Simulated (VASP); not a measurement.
# PbO (Litharge): band structure with PBEsol

Crystal: PbO (Litharge).

```
CELL_PARAMETERS angstrom
3.99000 0.00000 0.00000
0.00000 3.99000 0.00000
0.00000 0.00000 5.01000
ATOMIC_POSITIONS crystal
Pb 0.50000 0.00000 0.76000
Pb 0.00000 0.50000 0.24000
O 0.50000 0.50000 0.00000
O 0.00000 0.00000 0.00000
```

* Program: VASP 6.6.1
* Task: band structure
* Functional: PBEsol
* Potentials or basis: VASP PAW PBE potentials, release 64 (Pb_d, O)
* Cutoff: 520 eV
* k mesh: 8 × 8 × 6
* Occupations: gaussian, width 0.02 eV
* Spin: no spin polarisation
* Ladder: gaps
* Further INCAR settings: ALGO = Fast; EDIFF = 1e-06; NBANDS = 28

```json
{"Pressure": "-0.8 GPa", "Largest force": "0.289 eV/Å", "Band gap on the k mesh": "1.10 eV, indirect (least direct gap 2.05 eV)", "Band gap along the path": "1.09 eV, indirect (least direct gap 2.05 eV)"}
```

Forces on the atoms (eV/Å):
```
Pb   0.000  0.000  0.289
Pb   0.000  0.000 -0.289
O    0.000  0.000  0.000
O    0.000  0.000  0.000
```

Stress tensor (GPa, compression positive):
```
-0.70  0.00  0.00
 0.00 -0.70  0.00
 0.00  0.00 -1.09
```

Levels at the corners of the path, in eV from the valence-band top:
```csv
point,band 18,band 19,band 20,band 21,band 22,band 23
Γ,-1.57,-1.57,-0.01,2.34,5.50,5.52
X,-2.93,-1.65,-1.65,3.33,3.33,6.57
X,-2.93,-1.65,-1.65,3.33,3.33,6.57
M,-1.66,-0.96,-0.96,1.09,1.09,5.17
M,-1.66,-0.96,-0.96,1.09,1.09,5.17
Γ,-1.57,-1.57,-0.01,2.34,5.50,5.52
Γ,-1.57,-1.57,-0.01,2.34,5.50,5.52
Z,-1.60,-1.60,-0.93,1.93,3.89,3.89
Z,-1.60,-1.60,-0.93,1.93,3.89,3.89
R,-2.89,-0.97,-0.97,3.03,3.03,6.21
R,-2.89,-0.97,-0.97,3.03,3.03,6.21
A,-2.27,-0.96,-0.96,3.38,3.38,4.70
A,-2.27,-0.96,-0.96,3.38,3.38,4.70
Z,-1.60,-1.60,-0.93,1.93,3.89,3.89
X,-2.93,-1.65,-1.65,3.33,3.33,6.57
R,-2.89,-0.97,-0.97,3.03,3.03,6.21
M,-1.66,-0.96,-0.96,1.09,1.09,5.17
A,-2.27,-0.96,-0.96,3.38,3.38,4.70
```

Run time: 110 s on 1 thread of Intel(R) Xeon(R) 6975P-C (Granite Rapids), on a shared host, peak memory 0.32 GiB.

Caveat: the PAW data sets were made with another functional, which shifts forces and pressure a little; spin-orbit coupling is left out, which as a rule narrows the gap of such compounds by several tenths of an eV. As with any semilocal functional, this PBEsol gap is likely too small.
